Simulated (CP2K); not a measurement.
Runs of CP2K 2026.2 on Te2Pd (Merenskyite). It takes space group P-3m1 (No. 164, trigonal). Conventional cell: a = 4.037 Å, b = 4.037 Å, c = 5.126 Å, α = 90.00°, β = 90.00°, γ = 120.00°. Te (site symmetry 3m) has 3 Pd at 2.66 Å as nearest neighbours. Pd (site symmetry -3m) is surrounded by 6 Te at 2.66 Å. 

```tsv
level	potentials or basis	smearing	EPS_DEFAULT	NGRIDS	points a segment of the path (NPOINTS)	bands added on the path	CUTOFF of the grids	gap on the mesh (eV)	pressure (GPa)	largest force (eV/Å)
r2SCAN	POTENTIAL_UZH Te GTH-SCAN-q6, Pd GTH-SCAN-q18; TZVP-MOLOPT-SCAN-GTH basis	fermi-dirac 0.1 eV	1.0E-10	5	8	6	675 Ry	none	(a)	1.21
PBE	POTENTIAL_UZH Te GTH-PBE-q6, Pd GTH-PBE-q18; TZVP-MOLOPT-PBE-GTH basis	fermi-dirac 0.0259 eV	1.0E-10	4	10	2	500 Ry	none	9.5	1.25
PBEsol	POTENTIAL_UZH Te GTH-PBE-q6, Pd GTH-PBE-q18; TZVP-MOLOPT-PBE-GTH basis	fermi-dirac 0.01 eV	1.0E-10	5	8	6	500 Ry	none	6.3	(b)
LDA	GTH_POTENTIALS Te GTH-PADE-q6, Pd GTH-PADE-q18; TZVP-MOLOPT-PBE-GTH basis	fermi-dirac 0.05 eV	1.0E-9	5	6	6	500 Ry	none	1.9	0.73
PBE	POTENTIAL_UZH Te GTH-PBE-q6, Pd GTH-PBE-q18; TZVP-MOLOPT-PBE-GTH basis	fermi-dirac 0.05 eV	1.0E-10	4	10	4	500 Ry	none	9.5	1.25
TB-mBJ	POTENTIAL_UZH Te GTH-PBE-q6, Pd GTH-PBE-q18; TZVP-MOLOPT-PBE-GTH basis	fermi-dirac 0.01 eV	1.0E-9	5	6	2	750 Ry	none	-	-
```

Alike in all rows: task band structure; no spin polarisation; cell as given; k mesh 8 × 8 × 5.

**Question.** Fill in the values left out.

**Answer.** (a) 8.5; (b) 1.12.

Caveats: spin-orbit coupling is left out, which moves the levels of the heavy elements; the cell's inner coordinates are idealised or old, which leaves forces on the atoms; the basis of atomic orbitals isn't converged, which shifts pressures, moduli and gaps; the potentials were made for another functional, which shifts forces and pressure (some runs); this is a model potential without an energy functional, so only levels have meaning (some runs).

A k mesh can miss the band edges, and the runs leave out spin-orbit coupling on Pd, Te.

A gap of «none» marks a metal or a gap under the smearing width.

Wall times with 3 atoms in the input: LDA band structure, 19 s; PBEsol band structure, 23 s; PBE band structure (2 runs), 23 s each; r2SCAN band structure, 49 s; TB-mBJ band structure, 67 s. They ran on 2 threads of Arm Neoverse V2. Launch command: `OMP_NUM_THREADS=2 cp2k.psmp -i te2pd_bands.inp -o te2pd_bands.out`. This isn't a like-for-like benchmark. The hosts were shared with other jobs, which can slow a run.
